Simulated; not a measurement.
Review of an SCF result for VSe

System: VSe, an experimental structure (space group P6_3/mmc); the cell holds 4 atoms. Source: COD entry 9008923; the sample's temperature and pressure aren't taken into account, and it need not be the stable phase.

Method: DFT, PBE, PAW, plane waves, scalar-relativistic.

```yaml
crystal:
  lattice:
    - [3.57999959, 0.0, 0.0]
    - [-1.7899998, 3.10037059, 0.0]
    - [0.0, 0.0, 5.977]
  atoms:
    - { symbol: V, position: [0.0, 0.0, 0.0], spin: 2.8 }
    - { symbol: V, position: [0.0, 0.0, 0.5], spin: -2.8 }
    - { symbol: Se, position: [0.33333333, 0.66666667, 0.25] }
    - { symbol: Se, position: [0.66666667, 0.33333333, 0.75] }
magnetization:
  spin_polarized: true
hamiltonian:
  xc: pbe
  pseudopotentials: { kind: paw }
basis:
  ecutwfc: 420
kpoints:
  mp_grid: { grid: [7, 7, 4] }
scf:
  occupations: { method: fermi_dirac, width: 0.1 }
  lower_state_search: "off"
output:
  forces: true
  stress: true
```

Time: 6.7 s on 2 threads of Arm Neoverse V2, on a shared host, peak memory 0.42 GiB.

The end of the output:

```
SCF converged after 18 iterations
an eigenvalue changed by more than its tolerance at an iteration that met the thresholds in force, so the SCF went on 1 time: the last check found none over its tolerance
Magnetization: -0.0000 μB (29.0000 up, 29.0000 down)
Absolute magnetization: 4.0210 μB (∫|ρ↑−ρ↓|, with the PAW one-centre terms)
Spin contamination: 1.7287 ħ² per cell (⟨S²⟩ above its minimum at these occupations)
Per-site moments (μB) at R_I (Å): [(1.6850, 1.0520), (-1.6850, 1.0520), (-3.0619e-7, 1.0520), (-3.0619e-7, 1.0520)]
Free energy (F): -16764.891346 eV
Harris-Foulkes:  -16764.891346 eV  (|F-HF|=1.54e-9)
Internal energy: -16764.751694 eV  (E = F + TS)
E sigma→0 (E₀):  -16764.821520 eV
Entropy (-TS):   -0.139651 eV (-34.913 meV/atom)
Fermi energy:    14.768622 eV
--- Forces (eV/Å), atoms counted from 1 ---
  atom   1  V      0.00000000    -0.00000000     0.00000000
  atom   2  V      0.00000000     0.00000000     0.00000000
  atom   3  Se    -0.00000000     0.00000000     0.00000021
  atom   4  Se     0.00000000    -0.00000000    -0.00000021
--- Stress (GPa, compression-positive) ---
        6.286349       0.000000       0.000000
        0.000000       6.286349       0.000000
        0.000000      -0.000000       4.450712
  P = ⅓ Tr σ = 5.6745 GPa (56.745 kbar)
```

The mesh is too coarse to rank close states of a metal with certainty: differences of some tens of meV/atom may change, at times in sign.

Site moments are taken inside atomic spheres and don't add up to the total.

Question: Has the SCF ended in the lowest solution? If not, by how much is it too high?

Answer: No, on this mesh. A state 6.2 meV/atom (0.025 eV per cell) lower exists in this cell: ferromagnetic, site moments V1 1.72, V2 1.72 μB, total 4.03 μB per cell, no gap on the k-mesh. It was reached from: parallel moments, default search for lower states [V1 2.00, V2 2.00 μB]; parallel moments, plain SCF [V1 2.00, V2 2.00 μB]. The wrong state matters: the pressure is 5.3 GPa there against 5.7 GPa here. “Lowest” means lowest among the runs made in this cell.
